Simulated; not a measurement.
**Structures of ZrH2: which is lowest?**

Plane-wave DFT with scalar-relativistic PAW potentials, cutoff 500 eV, Γ-centred meshes chosen by cell and gap, Gaussian smearing with energies taken to zero width. Every cell was relaxed (cell and atoms) in a run of its own, within the symmetry of its start. Functional: r2SCAN.

Relaxed structures (starts from databases or built by putting these elements on another compound's sites):
A. I4/mmm, 3 atoms in the computed cell, a = 3.522 Å, c = 4.430 Å; sites (symmetry × multiplicity) Zr 4/mmm × 2, H -4m2 × 4; start: database
B. Fm-3m, 3 atoms in the computed cell, a = 4.799 Å; sites (symmetry × multiplicity) Zr m-3m × 4, H -43m × 8; start: built

Problem. Rank them by energy. Could pressure change the order?

Solution.
| structure | group | E − E(lowest) (meV/atom) | V (Å³/atom) | gap on mesh (eV) |
| --- | --- | --- | --- | --- |
| A | I4/mmm | 0.0 | 9.16 | 0.00 |
| B | Fm-3m | 10.0 | 9.21 | 0.00 |

A is lowest, 10 meV/atom under B. The lowest is also the densest of these, so pressure wouldn't bring one of the others in at first order. Other structures may lie lower than all of these, and vibrations aren't counted.

Time and hardware: of two timed runs behind this (r2SCAN cell relaxation; inputs of 3 atoms), the shorter took 25 s of wall time and the longer 68 s, on one thread of Arm Neoverse V2 (where recorded). Some hosts were shared, and the program was a development build.
